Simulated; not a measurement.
# InP at several levels of theory

One geometry, relaxed with PBE, and single points on it; plane waves with PAW potentials, scalar-relativistic unless the row names spin-orbit coupling. No spin polarisation. Meshes are on the primitive cell of 4 atoms. Gaps are the least over mesh and band path; pressure is positive in compression. Smearing is Gaussian, 0.02 eV.

```xyz
4
Lattice="4.2063 0.0000 0.0000 -2.1031 3.6427 0.0000 0.0000 0.0000 6.9051" Properties=species:S:1:pos:R:3 pbc="T T T"
In    2.1031    1.2142    3.4537
In    0.0000    2.4285    0.0012
P     2.1031    1.2142    6.0408
P     0.0000    2.4285    2.5882
```

| level | cutoff (eV) | k mesh | gap (eV) | pressure (GPa) | rough cost with bands (core-min) |
| --- | --- | --- | --- | --- | --- |
| PBE | 420 | 12×12×6 | 0.50 | 0.0 | 2.1 |
| r2SCAN | 500 | 12×12×6 | 0.94 | -1.7 | 4 |
| PBE with spin-orbit coupling | 420 | 12×12×6 | 0.47 | -0.1 | 4 |
| PBEsol | 420 | 12×12×6 | 0.41 | -2.5 | 2.2 |

This wurtzite form isn't the usual stable structure of the compound.

Hardware used for the timed runs behind this: one thread of Arm Neoverse V1. The hosts were shared with other jobs. The program was a development build.
